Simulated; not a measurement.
Ge: the effect of functional

Ge:

```xyz
2
Lattice="-2.5745 2.5745 1.3974 2.5745 -2.5745 1.3974 2.5745 2.5745 -1.3974" Properties=species:S:1:pos:R:3 pbc="T T T"
Ge    0.0000    0.0000    1.3974
Ge    2.5745    0.0000    0.6987
```

This isn't the form of Ge at room conditions, which is diamond.

Alike in all runs:

| Item | Value |
| --- | --- |
| Program | unnamed code |
| Task | band structure |
| Potentials or basis | all-electron LAPW, scalar-relativistic |
| Basis error allowed | 0.001 eV/atom |
| k mesh | 11 × 11 × 11 |
| Occupations | fermi-dirac, width 0.05 eV |
| Spin | no spin polarisation |

Task: One run gave: pressure 0.6 GPa. Which functional did it use?
A. PBEsol
B. LDA
C. r2SCAN

Result: C.

```csv
functional,cutoff,pressure (GPa)
PBEsol,255 eV (chosen from the basis error),-0.6
LDA,255 eV (chosen from the basis error),-2.4
r2SCAN,254 eV (chosen from the basis error),0.6
```

Wall-clock times with 2 atoms in the input: PBEsol band structure, 32 s; LDA band structure, 36 s; r2SCAN band structure, 38 s. They ran on one thread of Arm Neoverse V1. This isn't a like-for-like benchmark. The hosts were shared, so the times are rough. The program was a development build.
